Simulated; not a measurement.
**How much do the gradients of LuPO4 depend on the method?**

Cell: a structure deposited in the COD (the cell was measured well above room temperature), ions relaxed with PBE at fixed cell.

Space group I4_1/amd:1 (No. 141); a = 6.7951, c = 5.9618 Å.

| site | Wyckoff | site symmetry | x | y | z |
| --- | --- | --- | --- | --- | --- |
| Lu | 4a | -4m2 | 0.0000 | 0.5000 | 0.2500 |
| P | 4b | -4m2 | 0.0000 | 0.0000 | 0.5000 |
| O | 16h | .m. | 0.0000 | 0.1776 | 0.3371 |

One atom of each set is listed; the run and its k-mesh use a cell of 12 atoms with edges of 5.65, 5.65, 5.65 Å.

First run. Computed with an electronic-structure code: DFT, PBE, plane waves and PAW, scalar-relativistic, 420 eV cutoff, Γ-centred 5×5×5 k-points, Fermi–Dirac smearing 0.02 eV.

```
site  V_zz (10²¹ V/m²)     η
  Lu             -3.02  0.00
   P             -0.61  0.00
   O              9.22  0.21
```

Second run. The same atoms and settings, except that the functional is r2SCAN and the cutoff is 500 eV.

Task: Given the first result, estimate the second.

Result: 

| site | V_zz | η | change of V_zz |
| --- | --- | --- | --- |
| Lu | -2.40 | 0.00 | +0.62 |
| P | -0.80 | 0.00 | -0.19 |
| O | 9.39 | 0.18 | +0.17 |

The largest change of V_zz is on Lu, from -3.02 to -2.40. In per cent, |V_zz| changes by -21 on Lu, +31 on P, +2 on O (all sites that start above 0.5).

Without spin–orbit coupling the gradients at and beside Lu can be off by some per cent, at some sites by more.
For the first run: At this cell the principal stresses reach 5 GPa in size with PBE, which can matter for small gradients.
For the second run: The largest force is 0.5 eV/Å, so the atoms aren't at the calculated equilibrium and relaxing them would move these values.

Time and hardware: of two timed runs behind this (inputs of 12 atoms), the shorter took 39 s of wall time and the longer 55 s, on one thread of Arm Neoverse V1. Launch command: `dft run input.yaml --threads 1 --pin off --max-ram 2560MiB --backend cpu --events-out ev --progress --plain --runs-dir out`. The hosts were shared, and the program was a development build.
